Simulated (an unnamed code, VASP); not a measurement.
MgZnO2 in VASP and in the unnamed code

File INCAR:

```
  PREC = Accurate
  ENCUT = 520
  EDIFF = 1E-7
  ISMEAR = -1
  SIGMA = 0.05
  LREAL = F
  LASPH = T
  NELM = 80
  ALGO = Normal
  ISIF = 2
  LWAVE = F
  LCHARG = F
  GGA = PE
  NBANDS = 21
```

KPOINTS

```
regular mesh
0
Gamma
  10 10 10
```

File POSCAR:

```
MgZnO2
1.0
    1.5318925250      0.8844385616      4.9792291184
   -1.5318925250      0.8844385616      4.9792291184
    0.0000000000     -1.7688771233      4.9792291184
Zn Mg O
1 1 2
Direct
    0.5000000000      0.5000000000      0.5000000000
    0.0000000000      0.0000000000      0.0000000000
    0.7470870000      0.7470870000      0.7470870000
    0.2529130000      0.2529130000      0.2529130000
```

input.yaml

```yaml
crystal:
  lattice:
    - [1.531892525, 0.8844385616, 4.9792291184]
    - [-1.531892525, 0.8844385616, 4.9792291184]
    - [0.0, -1.7688771233, 4.9792291184]
  atoms:
    - { symbol: Zn, position: [0.5, 0.5, 0.5] }
    - { symbol: Mg, position: [0.0, 0.0, 0.0] }
    - { symbol: O, position: [0.747087, 0.747087, 0.747087] }
    - { symbol: O, position: [0.252913, 0.252913, 0.252913] }
hamiltonian:
  xc: pbe
  pseudopotentials: { kind: paw }
kpoints:
  mp_grid: { grid: [10, 10, 10] }
scf:
  occupations: { method: fermi_dirac, width: 0.05 }
output:
  forces: true
  stress: true
  eigenvalues: true
```

Change from the starting cell: volume scaled by 1.02.

Alike in both runs: task single point; functional PBE; k mesh 10 × 10 × 10; occupations fermi-dirac, width 0.05 eV; no spin polarisation.

```csv
,VASP,unnamed code
version,VASP 6.6.1,unnamed code
potentials or method,"VASP PAW PBE potentials, release 64 (Zn, Mg, O)",unnamed-code PAW
plane-wave cutoff (eV),520,420
valence electrons in the cell,26,34
```

The unnamed code gave:

| Quantity | Value |
| --- | --- |
| gap on the k mesh at the Fermi level (eV) | 2.27 |
| least direct gap on the mesh (eV) | 2.58 |
| pressure (GPa) | -3.5 |
| largest component of the traceless stress (GPa) | 0.17 |
| rms of the force components (eV/Å) | 0.038 |

**Question.** Which values does VASP return?

**Answer.** gap on the k mesh at the Fermi level (eV): 2.25; least direct gap on the mesh (eV): 2.56; pressure (GPa): -3.5; largest component of the traceless stress (GPa): 0.15; rms of the force components (eV/Å): 0.012.

Atom by atom the forces differ by 0.026 eV/Å (rms over components). The functional is the same, so the differences come from potentials, cutoffs and numerics. The two sets of potentials don't hold the same shells in valence.

Caveats: the pressure holds a Pulay correction of +0.7 GPa for the finite cutoff (unnamed code). A k mesh can miss the band edges.

Cost of the runs:

|  | VASP | unnamed code |
| --- | --- | --- |
| wall time | not given | 2.2 s |
| run on | 1 core | 2 threads |
| processor | AMD EPYC 7R43 (Zen 3) | Arm Neoverse V2 |
| launch command | `mpirun -np 1 vasp_std > vasp.out` | `dft run input.yaml --threads 2 --pin off --max-ram 5120MiB --backend cpu --events-out ev --progress --plain --runs-dir out` |

Each time is that of a single run on a shared host, so it is rough. A time includes anything else that the run computed. The unnamed code was a development build. These times show the scale of the cost.
